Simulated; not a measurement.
LuBi: the effect of functional

The system is LuBi.

```
CELL_PARAMETERS angstrom
0.00000 3.10197 3.10197
3.10197 0.00000 3.10197
3.10197 3.10197 0.00000
ATOMIC_POSITIONS crystal
Bi 0.00000 0.00000 0.00000
Lu 0.50000 0.50000 0.50000
```

The cell comes from a database or a generator and needn't be the stable form of this composition.

Alike in all runs:

```yaml
Program: an electronic-structure code
Task: band structure
Potentials_or_basis: all-electron LAPW, scalar-relativistic
Cutoff: 216 eV (chosen from the basis error)
Basis_error_allowed: 0.001 eV/atom
k_mesh: 8 × 8 × 8
Occupations: fermi-dirac, width 0.05 eV
Spin: no spin polarisation
```

```csv
functional,pressure (GPa)
PBEsol,-1.9
LDA,-3.9
r2SCAN,?
```

Q: What does the run with functional r2SCAN give?

A: Pressure -0.1 GPa.

Time and hardware: 3 timed runs behind this (inputs of 2 atoms) needed 26 to 30 s of wall time each, on one thread of Arm Neoverse V2. The hosts were shared, so the times are rough. The program was a development build.
